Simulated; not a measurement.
## Calculated field gradients at the nuclei for Ti5Si3

The cell is a Materials Project structure (computed, not necessarily an observed phase), its atoms then relaxed with PBE in this cell.

Space group P6_3/mcm (No. 193); a = 7.4471, c = 5.1150 Å, γ = 120.00°.

| site | Wyckoff | site symmetry | x | y | z |
| --- | --- | --- | --- | --- | --- |
| Ti1 | 4d | 3.2 | 0.3333 | 0.6667 | 0.0000 |
| Ti5 | 6g | m2m | 0.2498 | 0.0000 | 0.2500 |
| Si | 6g | m2m | 0.6078 | 0.0000 | 0.2500 |

One atom of each set is listed.

All values are calculated (DFT, PBE, plane waves and PAW (field gradients read without the response of the frozen cores, which leaves them typically 4 to 6 % off), scalar-relativistic, 420 eV cutoff, Γ-centred 5×5×7 k-points, Fermi–Dirac smearing 0.05 eV), not measured.

Conventions: |V_zz| ≥ |V_yy| ≥ |V_xx|, η = (V_xx − V_yy)/V_zz, C_Q = eQV_zz/h.

⁴⁹Ti: I = 7/2, Q = 247.0 mb. Q values from Pyykkö, Mol. Phys. 116, 1328 (2018).

(1) Give the quadrupolar parameters of the distinct sites.

Results:

(1) 

| site | atoms | first shell | V_xx, V_yy, V_zz (10²¹ V/m²) | η | C_Q (MHz) |
| --- | --- | --- | --- | --- | --- |
| Ti1 | 4 | 8 Ti at 2.56–3.12 Å, 6 Si at 2.63 Å | 0.56, 0.56, -1.12 | 0.00 | -6.69 |
| Ti5 | 6 | 5 Si at 2.56–2.77 Å, 10 Ti at 3.12–3.22 Å | 1.20, 2.30, -3.50 | 0.31 | -20.9 |
| Si | 6 | 9 Ti at 2.56–2.77 Å, 2 Si at 3.02 Å | -0.50, -2.61, 3.11 | 0.68 | – |

An axis of threefold or higher order runs through Ti1, so V_zz lies along it and η is zero.

Si has no stable isotope with a ground-state quadrupole moment in the table, so no C_Q is given.

With no gap above 0.1 eV, as in a metal, the gradients converge slowly in k; expect changes of a tenth or more on a denser mesh.

The relaxation (3 steps) took 97 s of wall time (97 s of CPU time) and 0.78 GiB at its peak, on 1 thread of Intel Xeon Platinum 8259CL CPU @ 2.50GHz (Skylake/Cascade Lake) (x86_64; 16 cores open to the job, memory cap 3.0 GiB, no GPU), a shared host with a load of 0.6 a core.
